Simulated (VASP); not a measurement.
Crystal: TiS3.

```
CELL_PARAMETERS angstrom
4.94760 0.00000 0.00000
0.00000 3.37870 0.00000
-1.15954 0.00000 8.67071
ATOMIC_POSITIONS crystal
Ti 0.71280 0.75000 0.84900
Ti 0.28720 0.25000 0.15100
S 0.11170 0.75000 0.32700
S 0.88830 0.25000 0.67300
S 0.23990 0.75000 0.94860
S 0.76010 0.25000 0.05140
S 0.53860 0.75000 0.32360
S 0.46140 0.25000 0.67640
```

- Program: VASP 6.6.1
- Task: relaxation of cell and atoms
- Functional: BLYP
- Dispersion: D3
- Potentials or basis: VASP PAW PBE potentials, release 64 (Ti_sv, S)
- Cutoff: 600 eV
- k mesh: 5 × 6 × 3
- Occupations: fermi-dirac, width 0.05 eV
- Spin: no spin polarisation

At the start: pressure 3.8 GPa; volume 18.12 Å³/atom.

Q: How do energy, volume and symmetry change on relaxing?

A: Over 19 steps the energy falls by 30.4 meV/atom and the volume is 19.39 Å³/atom (+7.0 %); space group P2_1/m (No. 11, to 0.05 Å).

Step by step:
| step | energy change (eV) | largest force (eV/Å) | pressure (GPa) | volume (Å³) |
| --- | --- | --- | --- | --- |
| 1 | 0.0000 | 0.9638 | 3.80 | 144.94 |
| 2 | -0.1931 | 0.5378 | -0.08 | 154.10 |
| 3 | -0.2106 | 0.4314 | 0.60 | 152.00 |
| 4 | -0.2329 | 0.2314 | -0.39 | 154.14 |
| 5 | -0.2340 | 0.2634 | -0.64 | 154.73 |
| 6 | -0.2375 | 0.2272 | 0.54 | 154.32 |
| 7 | -0.2408 | 0.0521 | 0.05 | 154.49 |
| 8 | -0.2415 | 0.0498 | 0.04 | 154.58 |
| 9 | -0.2417 | 0.0505 | 0.03 | 154.68 |
| 10 | -0.2422 | 0.0470 | 0.05 | 154.81 |
| 11 | -0.2421 | 0.0990 | 0.06 | 155.07 |
| 12 | -0.2424 | 0.0653 | 0.04 | 154.93 |
| 13 | -0.2427 | 0.0413 | -0.01 | 155.08 |
| 14 | -0.2429 | 0.0351 | -0.18 | 155.37 |
| 15 | -0.2429 | 0.0289 | -0.17 | 155.30 |
| 16 | -0.2432 | 0.0093 | -0.03 | 155.16 |
| 17 | -0.2432 | 0.0105 | 0.00 | 155.12 |
| 18 | -0.2432 | 0.0107 | -0.01 | 155.13 |
| 19 | -0.2432 | 0.0061 | 0.00 | 155.12 |

Final structure:
```
Ti S
1.0
     5.01322    0.00000    0.02150
     0.00000    3.47059    0.00000
    -1.13675    0.00000    8.91047
Ti S
2 6
Direct
  0.71658 0.75000 0.84636
  0.28342 0.25000 0.15364
  0.12151 0.75000 0.32741
  0.87849 0.25000 0.67259
  0.23870 0.75000 0.95279
  0.76130 0.25000 0.04721
  0.52910 0.75000 0.32034
  0.47090 0.25000 0.67966
```

Caveat: the PAW data sets were made with another functional, which shifts forces and pressure a little.

The BLYP+D3 cell relaxation behind this (8 atoms in its input) needed 38 min on one MPI rank of Intel Xeon Platinum 8259CL (Skylake/Cascade Lake). The command was `mpirun -np 1 vasp_std > vasp.out`. The host was shared with other jobs, which can slow a run.
